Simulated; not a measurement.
**Na$_{2}$Se: reading a single point**

```yaml
crystal:
  lattice:
    - [0.00000, 3.42221, 3.42221]
    - [3.42221, 0.00000, 3.42221]
    - [3.42221, 3.42221, 0.00000]
  atoms:
    - { symbol: Na, position: [0.25000, 0.25000, 0.25000] }
    - { symbol: Na, position: [0.75000, 0.75000, 0.75000] }
    - { symbol: Se, position: [0.00000, 0.00000, 0.00000] }
```

Single point with r2SCAN, no spin polarisation. Cutoff 500 eV, PAW datasets, 7×7×7 Γ-centred k mesh, fermi-dirac filling (width 0.1 eV).

(1) What does the stress say?

(2) Is it stable against the elements?

(3) Give the Bader charges.

(4) Metal or insulator? Give the gap.

(5) Which orbitals make up the band edges?

(6) What do density and ELF say about some of the short contacts?

Origin: a database entry at a rescaled volume.

Results:

(1) The pressure is -0.7 GPa (compression positive), so with the atoms held at these fractions the cell would first shrink.

(2) -1.26 eV an atom against the elements' usual phases (free molecules for gases, crystals otherwise, with no correction for O₂ or N₂), so it is bound against them; other compounds may still compete. Relaxing would lower it.

(3) Bader charges in e: Na +0.83, Se -1.66. In the mean Na gives up most and Se takes most.

(4) The gap is 2.58 eV, direct at the points sampled. A semilocal functional usually gives too small a gap.

(5) Within 0.7 eV of the edges, the states project mainly on Se p (96 %) below the gap and on Na s (67 %) and Se s (21 %) above it.

(6) Na–Se at 2.96 Å: least valence density 0.09 e/Å³ and ELF 0.02 there, a closed-shell (ionic or weak) contact. Na–Na at 3.42 Å: least valence density 0.03 e/Å³ and ELF 0.04 there, so no covalent bond. Both are smooth PAW fields, read partly inside the augmentation spheres.

The run behind this (3 atoms in its input) needed 21 s of wall time on one thread (processor not recorded). The program was a development build.
